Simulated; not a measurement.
Take a crystal in which Mg has been replaced by Ca on all its sites, with the cell rescaled by a rough guess (in some cases also distorted within its space group) and nothing relaxed:

```xyz
6
Lattice="3.7501 0.0000 0.0000 -1.8750 3.2476 0.0000 0.0000 0.0000 17.2971" Properties=species:S:1:pos:R:3 pbc="T T T"
Ca    1.8750    1.0825    0.0000
Ca    0.0000    0.0000   14.4249
Ca    0.0000    0.0000    8.6485
Ca    0.0000    0.0000    2.8722
Sn    1.8750    1.0825   11.5321
Sn    1.8750    1.0825    5.7649
```

The calculation used DFT PBE, scalar-relativistic, plane waves, PAW.

Cutoff 420 eV; k points 12×12×2 on the computed 6-atom cell (Γ-centred); Gaussian smearing, width 0.10 eV; no spin polarisation.

Problem. What pressure does the cell carry?

Solution. The pressure is -1.1 GPa (positive in compression), so the cell would contract.

Problem. Is it a metal on this mesh?

Solution. Yes, a band crosses the Fermi level.

Problem. What is its energy against the elements in their standard states?

Solution. -0.169 eV/atom at this unrelaxed geometry, with the elements in the same functional.

Cost: 3 timed runs behind this took 4 to 19 s of wall time each, on one thread (processor not recorded). Of these: PBE single point, 19 s. The program was a development build.
